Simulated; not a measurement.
Strain response of CaSi2

Level of theory: DFT PBE, scalar-relativistic, plane waves, PAW. (420 eV cutoff, 12×12×8 k-mesh, Gaussian smearing of 0.10 eV, no spin polarisation)

Starting point, cell and atoms relaxed:

```yaml
crystal:
  lattice:
    - [3.89385, 0.00000, 0.00000]
    - [-1.94693, 3.37218, 0.00000]
    - [0.00000, 0.00000, 4.92918]
  atoms:
    - { symbol: Ca, position: [0.00000, 0.00000, 0.00000] }
    - { symbol: Si, position: [0.33333, 0.66667, 0.41347] }
    - { symbol: Si, position: [0.66667, 0.33333, 0.58653] }
```

Deformation: shear that moves c along a by the strain times its height over the a-b plane, the cell held and the atoms relaxed, all within the symmetry that the strain leaves. Energies are extrapolated to zero smearing. On this cell's mesh the reference holds a stress of up to 0.12 GPa.

```csv
strain (%),ΔE (meV/atom),a (Å),b (Å),c (Å)
+0.0,0.0,3.894,3.894,4.929
+1.0,0.3,3.894,3.894,4.929
+2.0,1.1,3.894,3.894,4.930
+3.0,2.5,3.894,3.894,4.931
+4.0,4.4,3.894,3.894,4.933
+6.0,9.8,3.894,3.894,4.938
```

What stiffness (1/V) d²E/dε² at zero strain does a cubic fit over all points give?

A cubic fit gives (1/V) d²E/dε² = 41 GPa at zero strain (the shear constant for this plane and direction).

Wall-clock times with 3 atoms in the input, where recorded: PBE single point, 5 s; PBE relaxation (5 runs), 78 to 84 s each. They ran on one thread (processor not recorded). The times give a sense of scale, and aren't a controlled comparison. The program was a development build.
